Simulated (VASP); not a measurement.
# GaAs (P6_3mc) in VASP: settings compared

One crystal, GaAs, is run at these levels: PBE, PBEsol, AM05, TB-mBJ; tasks: phonons, elastic constants, band structure.

Everything below comes from runs of VASP 6.6.1. Logs are shortened: lines on timing, memory, paths and dates and some standing lists are left out, and cuts for length are marked.

## 1. The crystal as given

It takes space group P6_3mc (No. 186, hexagonal). The conventional cell has a = 3.994 Å, b = 3.994 Å, c = 6.586 Å, α = 90.00°, β = 90.00°, γ = 120.00°. As (site symmetry 3m) is surrounded by 4 Ga at 2.45 to 2.46 Å. Ga (site symmetry 3m) has 4 As at 2.45 to 2.46 Å as nearest neighbours.

Measurements of this composition are mostly on another form, of space group No. 216.

## 2. Phonons, PBE

Contents of POSCAR:

```
GaAs
1.0
    3.9935904432      0.0000000000      0.0000000000
   -1.9967952216      3.4585507761      0.0000000000
    0.0000000000      0.0000000000      6.5861091900
As Ga
2 2
Direct
    0.6666666667      0.3333333333      0.8740159000
    0.3333333333      0.6666666667      0.3740159000
    0.6666666667      0.3333333333      0.4999841000
    0.3333333333      0.6666666667      0.9999841000
```

Contents of INCAR.step1:

```
PREC     = Accurate       # precision mode
ENCUT    = 600            # plane-wave cutoff, eV
EDIFF    = 1E-8           # SCF threshold, eV
ISMEAR   = -1             # smearing method
SIGMA    = 0.05           # smearing width, eV
LREAL    = F              # projectors in reciprocal space
LASPH    = T              # aspherical terms in the spheres
NELM     = 60             # most SCF steps
ALGO     = Normal         # electronic algorithm
ISIF     = 3              # what is computed and relaxed
LWAVE    = F              # write WAVECAR
LCHARG   = F              # write CHGCAR
GGA      = PE             # functional
IBRION   = 2              # ionic algorithm
NSW      = 40             # ionic steps
EDIFFG   = -0.002         # ionic threshold
```

Contents of INCAR.step2:

```
PREC     = Accurate       # precision mode
ENCUT    = 600            # plane-wave cutoff, eV
EDIFF    = 1E-8           # SCF threshold, eV
ISMEAR   = -1             # smearing method
SIGMA    = 0.05           # smearing width, eV
LREAL    = F              # projectors in reciprocal space
LASPH    = T              # aspherical terms in the spheres
NELM     = 60             # most SCF steps
ALGO     = Normal         # electronic algorithm
ISIF     = 2              # what is computed and relaxed
LWAVE    = F              # write WAVECAR
LCHARG   = F              # write CHGCAR
GGA      = PE             # functional
IBRION   = 8              # ionic algorithm
NSW      = 1              # ionic steps
```

Contents of KPOINTS:

```
regular mesh
0
Gamma
  6 6 3
```

Potentials or basis: VASP PAW PBE potentials, release 64 (As, Ga_d).

The run is started by

```
$ cat potpaw_PBE.64/As/POTCAR potpaw_PBE.64/Ga_d/POTCAR > POTCAR
$ cp INCAR.step1 INCAR
$ mpirun -np 1 vasp_std > vasp.out
$ cp CONTCAR POSCAR
$ cp INCAR.step2 INCAR
$ mpirun -np 1 vasp_std > vasp.out
```

OUTCAR:

```text
PREC = Accurate
   ENCUT = 600
   EDIFF = 1E-8
   ISMEAR = -1
   LREAL = F
   LASPH = T
   NELM = 60
   ISIF = 2
   GGA = PE
   IBRION = 8
   NSW = 1

 ion  position               nearest neighbor table
   1  0.667  0.333  0.874-   4 2.49   4 2.49   4 2.49   3 2.50
   2  0.333  0.667  0.374-   3 2.49   3 2.49   3 2.49   4 2.50
   3  0.667  0.333  0.500-   2 2.49   2 2.49   2 2.49   1 2.50
   4  0.333  0.667  0.000-   1 2.49   1 2.49   1 2.49   2 2.50

  LATTYP: Found a hexagonal cell.
 ALAT       =     4.0540241111
 C/A-ratio  =     1.6480482432

  Lattice vectors:

 A1 = (   4.0540241111,   0.0000000000,   0.0000000000)
 A2 = (  -2.0270120555,   3.5108878677,   0.0000000000)
 A3 = (   0.0000000000,   0.0000000000,   6.6812273142)

Analysis of symmetry for initial positions (statically):
=====================================================================
 Subroutine PRICEL returns:
 Original cell was already a primitive cell.

 Routine SETGRP: Setting up the symmetry group for a
 hexagonal supercell.

 Subroutine GETGRP returns: Found 12 space group operations
 (whereof  6 operations were pure point group operations)
 out of a pool of 24 trial point group operations.

The static configuration has the point symmetry C_3v.
 The point group associated with its full space group is C_6v.

Analysis of symmetry for dynamics (positions and initial velocities):
=====================================================================
 Subroutine PRICEL returns:
 Original cell was already a primitive cell.

 Routine SETGRP: Setting up the symmetry group for a
 hexagonal supercell.

 Subroutine GETGRP returns: Found 12 space group operations
[... 534 lines left out ...]
  free  energy   TOTEN  =       -16.4701927608 eV

  energy  without entropy=      -16.4689180441  energy(sigma->0) =      -16.46955540

[... ionic steps 2 to 9 ...]

--------------------------------------- Ionic step       10  -------------------------------------------

------------------------ aborting loop because EDIFF is reached ----------------------------------------

[... ionic steps 11 to 11 ...]

--------------------------------------- Ionic step       12  -------------------------------------------

 Free energy of the ion-electron system (eV)
  ---------------------------------------------------
  ---------------------------------------------------
  free energy    TOTEN  =        -0.16989605 eV

  energy without entropy =       -0.16989383

------------------------ aborting loop because EDIFF is reached ----------------------------------------

 INTERNAL STRAIN TENSOR  FOR ION    3  DIRECTION 3   (eV/Angst):
 -----------------------------------------------------------------------------
    -3.43947 -0.00000  0.00000
    -0.00000 -3.43947  0.00000
     0.00000  0.00000  6.70737

 INTERNAL STRAIN TENSOR FOR ION    4 for displacements in x,y,z  (eV/Angst):
          X           Y           Z          XY          YZ          ZX
  --------------------------------------------------------------------------------
  x     0.00000     0.00000    -0.00000    -4.85700    -0.00000    -4.15303
  y    -4.85700     4.85700     0.00000     0.00000    -3.78583    -0.00000
  z    -3.43947    -3.43947     6.70737     0.00000     0.00000     0.00000

 SECOND DERIVATIVES (NOT SYMMETRIZED)
 ------------------------------------
               1X          1Y          1Z          2X          2Y          2Z          3X          3Y          3Z          4X          4Y          4Z
  1X    -8.376108   -0.000000    0.000000   -0.083980   -0.000000   -0.000000    0.701920    0.000000    0.000000    7.758168    0.000000    0.000000
  1Y     0.000000   -8.376108    0.000000    0.000000   -0.083980    0.000000   -0.000000    0.701920    0.000000    0.000000    7.758168    0.000000
  1Z     0.000000    0.000000  -10.117187    0.000000    0.000000    1.836940    0.000000   -0.000000    4.749644    0.000000    0.000000    3.530603
  2X    -0.083980    0.000000   -0.000000   -8.376108   -0.000000    0.000000    7.758168   -0.000000    0.000000    0.701920   -0.000000   -0.000000
  2Y    -0.000000   -0.083980    0.000000    0.000000   -8.376108    0.000000   -0.000000    7.758168   -0.000000   -0.000000    0.701920    0.000000
  2Z     0.000000    0.000000    1.836940    0.000000   -0.000000  -10.117187    0.000000    0.000000    3.530603    0.000000    0.000000    4.749644
  3X     0.701873    0.000000   -0.000000    7.765246    0.000000   -0.000000   -7.962290   -0.000000    0.000000   -0.504829    0.000000    0.000000
  3Y     0.000000    0.701873    0.000000    0.000000    7.765246    0.000000   -0.000000   -7.962290    0.000000    0.000000   -0.504829    0.000000
  3Z     0.000000   -0.000000    4.746352    0.000000   -0.000000    3.484853   -0.000000    0.000000   -9.666006    0.000000    0.000000    1.434800
  4X     7.765246    0.000000    0.000000    0.701873    0.000000   -0.000000   -0.504829    0.000000   -0.000000   -7.962290    0.000000    0.000000
  4Y     0.000000    7.765246   -0.000000    0.000000    0.701873   -0.000000    0.000000   -0.504829    0.000000   -0.000000   -7.962290    0.000000
  4Z     0.000000    0.000000    3.484853    0.000000    0.000000    4.746352    0.000000    0.000000    1.434800    0.000000    0.000000   -9.666006

 Eigenvectors and eigenvalues of the dynamical matrix
 ----------------------------------------------------

   1 f  =    7.568166 THz    47.552186 2PiTHz  252.446829 cm-1    31.299404 meV
             X         Y         Z           dx          dy          dz
      2.027012  1.170296  5.839281    -0.490826   -0.000001   -0.000000
     -0.000000  2.340592  2.498668    -0.490826   -0.000001   -0.000000
      2.027012  1.170296  3.340725     0.509008    0.000001    0.000000
     -0.000000  2.340592  0.000111     0.509008    0.000001    0.000000
[... 71 lines left out ...]
  12 f/i=    0.011094 THz     0.069704 2PiTHz    0.370047 cm-1     0.045880 meV
             X         Y         Z           dx          dy          dz
      2.027012  1.170296  5.839281     0.000000    0.000000   -0.508177
     -0.000000  2.340592  2.498668     0.000000    0.000000   -0.508177
      2.027012  1.170296  3.340725     0.000000    0.000000   -0.491687
     -0.000000  2.340592  0.000111     0.000000    0.000000   -0.491687

--------------------------------------------------------------------------------------------------------

 ELASTIC MODULI CONTR FROM IONIC RELAXATION (kBar)
 Direction    XX          YY          ZZ          XY          YZ          ZX
 --------------------------------------------------------------------------------
 XX        -194.0126     96.9976     94.6768      0.0000     -0.0000      0.0000
 YY          96.9976   -194.0126     94.6768     -0.0000      0.0000     -0.0000
 ZZ          94.6768     94.6768   -184.7898      0.0000      0.0000     -0.0000
 XY           0.0000     -0.0000      0.0000   -145.5051      0.0000      0.0000
 YZ           0.0000      0.0000      0.0000      0.0000    -55.5509     -0.0000
 ZX           0.0000     -0.0000     -0.0000      0.0000     -0.0000    -70.9149
 --------------------------------------------------------------------------------
```

Wall time 12 min (1 thread of Intel Xeon Platinum 8375C at 2.90GHz (Ice Lake), shared host); peak memory 0.54 GiB.

What came out:

| Property | Result |
| --- | --- |
| Relaxed volume | 23.77 Å³/atom |
| Relaxed cell | a = 4.054 Å, b = 4.054 Å, c = 6.681 Å, α = 90.00°, β = 90.00°, γ = 120.00° |
| Space group after relaxing (to 0.05 Å) | P6_3mc (No. 186) |
| Highest phonon frequency at Γ, LO-TO splitting left out | 252 cm⁻¹ |

Step by step:
```csv
step,energy change (eV),largest force (eV/Å),pressure (GPa),volume (Å³)
1,0.0000,0.0182,2.92,90.97
2,-0.0319,0.0139,-0.82,96.54
3,-0.0357,0.0091,0.00,95.09
4,-0.0357,0.0087,0.06,95.00
5,-0.0357,0.0002,0.06,95.01
6,-0.0357,0.0005,0.05,95.01
7,-0.0357,0.0007,0.02,95.06
8,-0.0357,0.0009,0.00,95.10
```

Final structure:
```
CELL_PARAMETERS angstrom
4.05402 0.00000 0.00000
-2.02701 3.51089 0.00000
0.00000 0.00000 6.68123
ATOMIC_POSITIONS crystal
As 0.66667 0.33333 0.87398
As 0.33333 0.66667 0.37398
Ga 0.66667 0.33333 0.50002
Ga 0.33333 0.66667 0.00002
```

Phonon frequencies in cm⁻¹ (negative: imaginary):
| q point | frequencies |
| --- | --- |
| (0.000, 0.000, 0.000) | 0 0 0 55 55 197 219 237 237 249 252 252 |

## 3. Elastic constants, PBE

POSCAR is that of step 2.

Contents of INCAR.step1:

```
SYSTEM = GaAs
PREC = Accurate ; ENCUT = 600
EDIFF = 1E-8 ; ISMEAR = -1
SIGMA = 0.05 ; LREAL = .FALSE.
LASPH = .TRUE. ; NELM = 80
ALGO = Fast ; ISIF = 3
LWAVE = .FALSE. ; LCHARG = .FALSE.
GGA = PE ; IBRION = 2
NSW = 40 ; EDIFFG = -0.002
```

Contents of INCAR.step2:

```
SYSTEM = GaAs
PREC = Accurate ; ENCUT = 600
EDIFF = 1E-8 ; ISMEAR = -1
SIGMA = 0.05 ; LREAL = .FALSE.
LASPH = .TRUE. ; NELM = 80
ALGO = Fast ; ISIF = 3
LWAVE = .FALSE. ; LCHARG = .FALSE.
GGA = PE ; IBRION = 6
NFREE = 2 ; POTIM = 0.015
NSW = 1
```

Contents of KPOINTS:

```
Automatic mesh
0
G
  6 6 3
  0 0 0
```

Potentials or basis: VASP PAW PBE potentials, release 64 (As, Ga_d).

The run is started by

```
$ cat potpaw_PBE.64/As/POTCAR potpaw_PBE.64/Ga_d/POTCAR > POTCAR
$ cp INCAR.step1 INCAR
$ mpirun -np 1 vasp_std > vasp.out
$ cp CONTCAR POSCAR
$ cp INCAR.step2 INCAR
$ mpirun -np 1 vasp_std > vasp.out
```

Wall time 20 min (1 thread of Intel Xeon Platinum 8375C at 2.90GHz (Ice Lake), shared host); peak memory 0.42 GiB.

Results (log left out):

```yaml
Relaxed_volume: 23.77 Å³/atom
Relaxed_cell: a = 4.054 Å, b = 4.054 Å, c = 6.682 Å, α = 90.00°, β = 90.00°, γ = 120.00°
Space_group_after_relaxing_to_0.05_Å: P6_3mc (No. 186)
Voigt_bulk_modulus: 57 GPa
Highest_phonon_frequency_at_Γ_LO-TO_splitting_left_out: 253 cm⁻¹
```

Step by step:
| step | energy change (eV) | largest force (eV/Å) | pressure (GPa) | volume (Å³) |
| --- | --- | --- | --- | --- |
| 1 | 0.0000 | 0.0182 | 2.92 | 90.97 |
| 2 | -0.0319 | 0.0140 | -0.82 | 96.54 |
| 3 | -0.0357 | 0.0090 | 0.01 | 95.09 |
| 4 | -0.0357 | 0.0095 | -0.04 | 95.17 |
| 5 | -0.0357 | 0.0001 | 0.01 | 95.08 |
| 6 | -0.0357 | 0.0015 | 0.00 | 95.10 |

Final structure:
```
As Ga
1.0
     4.05385    0.00000    0.00000
    -2.02692    3.51074    0.00000
     0.00000    0.00000    6.68178
As Ga
2 2
Cartesian
  2.0269 1.1702 5.8397
  0.0000 2.3405 2.4988
  2.0269 1.1702 3.3411
  0.0000 2.3405 0.0002
```

Phonon frequencies in cm⁻¹ (negative: imaginary):
| q point | frequencies |
| --- | --- |
| (0.000, 0.000, 0.000) | 0 0 0 56 56 197 219 237 237 250 253 253 |

Elastic tensor in Voigt notation (GPa, in the Cartesian axes of the cell as first typed):
```
116  37  20   0   0   0
 37 116  20   0   0   0
 20  20 132   0   0   0
  0   0   0  32   0   0
  0   0   0   0  32   0
  0   0   0   0   0  40
```

Clamped-ion elastic tensor (GPa):
```
137  26  10   0   0   0
 26 137  10   0   0   0
 10  10 151   0   0   0
  0   0   0  39   0   0
  0   0   0   0  39   0
  0   0   0   0   0  55
```

## 4. Phonons, PBEsol

POSCAR is that of step 3.

Contents of INCAR.step1:

```
SYSTEM = GaAs
  ALGO = Fast
  EDIFF = 1E-8
  EDIFFG = -0.002
  ENCUT = 600
  GGA = PS
  IBRION = 2
  ISIF = 3
  ISMEAR = -1
  LASPH = .True.
  LCHARG = .False.
  LREAL = .False.
  LWAVE = .False.
  NELM = 60
  NSW = 40
  PREC = Accurate
  SIGMA = 0.05
```

Contents of INCAR.step2:

```
SYSTEM = GaAs
  ALGO = Fast
  EDIFF = 1E-8
  ENCUT = 600
  GGA = PS
  IBRION = 6
  ISIF = 2
  ISMEAR = -1
  LASPH = .True.
  LCHARG = .False.
  LREAL = .False.
  LWAVE = .False.
  NELM = 60
  NFREE = 2
  NSW = 1
  POTIM = 0.015
  PREC = Accurate
  SIGMA = 0.05
```

Contents of KPOINTS:

```
k-points
0
Gamma
  6 6 3
  0 0 0
```

Potentials or basis: VASP PAW PBE potentials, release 64 (As, Ga_d).

The run is started by

```
$ cat potpaw_PBE.64/As/POTCAR potpaw_PBE.64/Ga_d/POTCAR > POTCAR
$ cp INCAR.step1 INCAR
$ mpirun -np 1 vasp_std > vasp.out
$ cp CONTCAR POSCAR
$ cp INCAR.step2 INCAR
$ mpirun -np 1 vasp_std > vasp.out
```

OUTCAR:

```text
SYSTEM = GaAs
   EDIFF = 1E-8
   ENCUT = 600
   GGA = PS
   IBRION = 6
   ISIF = 2
   ISMEAR = -1
   LASPH = .True.
   LREAL = .False.
   NELM = 60
   NFREE = 2
   NSW = 1
   POTIM = 0.015
   PREC = Accurate

 ion  position               nearest neighbor table
   1  0.667  0.333  0.874-   4 2.45   4 2.45   4 2.45   3 2.46
   2  0.333  0.667  0.374-   3 2.45   3 2.45   3 2.45   4 2.46
   3  0.667  0.333  0.500-   2 2.45   2 2.45   2 2.45   1 2.46
[... 976 lines left out ...]
          X           Y           Z          XY          YZ          ZX
  --------------------------------------------------------------------------------
  x     0.00000     0.00000     0.00000    -5.78009     0.00000    -4.79283
  y    -5.78009     5.78009    -0.00000     0.00000    -4.79282    -0.00000
  z    -4.29414    -4.29414     7.77791     0.00000     0.00000     0.00000

 Eigenvectors and eigenvalues of the dynamical matrix
 ----------------------------------------------------

   1 f  =    7.911625 THz    49.710207 2PiTHz  263.903408 cm-1    32.719838 meV
             X         Y         Z           dx          dy          dz
      1.995684  1.152209  5.747918     0.490802    0.000003   -0.000000
     -0.000000  2.304418  2.459486     0.490802    0.000003   -0.000000
      1.995684  1.152209  3.288693    -0.509032   -0.000003    0.000000
     -0.000000  2.304418  0.000261    -0.509032   -0.000003    0.000000
[... 71 lines left out ...]
  12 f/i=    0.002023 THz     0.012710 2PiTHz    0.067474 cm-1     0.008366 meV
             X         Y         Z           dx          dy          dz
      1.995684  1.152209  5.747918     0.504381    0.068652    0.000000
     -0.000000  2.304418  2.459486     0.504381    0.068652    0.000000
      1.995684  1.152209  3.288693     0.486318    0.066193    0.000000
     -0.000000  2.304418  0.000261     0.486318    0.066193    0.000000

 ELASTIC MODULI CONTR FROM IONIC RELAXATION (kBar)
 Direction    XX          YY          ZZ          XY          YZ          ZX
 --------------------------------------------------------------------------------
 XX        -255.1702    112.5770    129.0684      0.0000      0.0000     -0.0000
 YY         112.5770   -255.1702    129.0684     -0.0000     -0.0000      0.0000
 ZZ         129.0684    129.0684   -233.6531      0.0000      0.0000     -0.0000
 XY           0.0000     -0.0000      0.0000   -183.8736     -0.0000     -0.0000
 YZ          -0.0000      0.0000      0.0000     -0.0000    -87.7018     -0.0000
 ZX          -0.0000      0.0000     -0.0000     -0.0000     -0.0000    -87.7018
 --------------------------------------------------------------------------------
```

It took 8.2 min on 1 thread of Intel Xeon Platinum 8375C at 2.90GHz (Ice Lake), shared host; peak memory 0.41 GiB.

What came out:

```
Relaxed volume                                          : 22.68 Å³/atom
Relaxed cell                                            : a = 3.991 Å, b = 3.991 Å, c = 6.577 Å, α = 90.00°, β = 90.00°, γ = 120.00°
Space group after relaxing (to 0.05 Å)                  : P6_3mc (No. 186)
Highest phonon frequency at Γ, LO-TO splitting left out : 264 cm⁻¹
```

Step by step:
```
step  energy change (eV)  largest force (eV/Å)  pressure (GPa)  volume (Å³)
   1              0.0000                0.0105           -0.17        90.97
   2             -0.0001                0.0072            0.07        90.65
   3             -0.0002                0.0020            0.00        90.74
```

Final structure:
```
CELL_PARAMETERS angstrom
3.99137 0.00000 0.00000
-1.99568 3.45663 0.00000
0.00000 0.00000 6.57686
ATOMIC_POSITIONS crystal
As 0.66667 0.33333 0.87396
As 0.33333 0.66667 0.37396
Ga 0.66667 0.33333 0.50004
Ga 0.33333 0.66667 0.00004
```

Phonon frequencies in cm⁻¹ (negative: imaginary):
| q point | frequencies |
| --- | --- |
| (0.000, 0.000, 0.000) | 0 0 0 53 53 202 231 252 252 262 264 264 |

Caveat: the PAW data sets were made with another functional, which shifts forces and pressure a little.

(Continued in part 2 of 2.)
